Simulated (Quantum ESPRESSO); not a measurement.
Runs of Quantum ESPRESSO 7.5 on Si. Symmetry: Fd-3m, No. 227, cubic system. The conventional cell has a = 5.444 Å, b = 5.444 Å, c = 5.444 Å, α = 90.00°, β = 90.00°, γ = 90.00°. Si (site symmetry -43m) is surrounded by 4 Si at 2.36 Å. 

| task | level | potentials or basis | cutoff (eV) | form of the LDA correlation | gap on the mesh (eV) | pressure (GPa) | V0 of scaled cells (Å³/atom) | B0 (GPa) |
| --- | --- | --- | --- | --- | --- | --- | --- | --- |
| equation of state | LDA | PseudoDojo 0.4.1 SR LDA standard | 435 | PW92 | - | - | (b) | 96 |
| equation of state | PBE+D3(BJ) | PseudoDojo 0.4.1 SR PBE standard | 490 | - | - | - | 19.94 | (a) |
| band structure | LDA | PseudoDojo 0.4.1 SR LDA standard | 435 | PW92 | 0.54 | -2.5 | - | - |
| band structure | PBE | PseudoDojo 0.4.1 SR PBE standard | 490 | - | (c) | 1.3 | - | - |

Alike in all rows: no spin polarisation; cell as given; k mesh 8 × 8 × 8; smearing fermi-dirac 0.05 eV.

Task: Estimate the missing entries.

Result: (a) 91; (b) 19.62; (c) 0.62.

A k mesh can miss the band edges.

Wall times with 2 atoms in the input: LDA band structure, 8.6 s; PBE band structure, 9.8 s; LDA equation of state, 22 s; PBE+D3(BJ) equation of state, 28 s. They ran on one thread of Arm Neoverse V1. Each time covers all that its run computed. The hosts were shared with other jobs, which can slow a run.
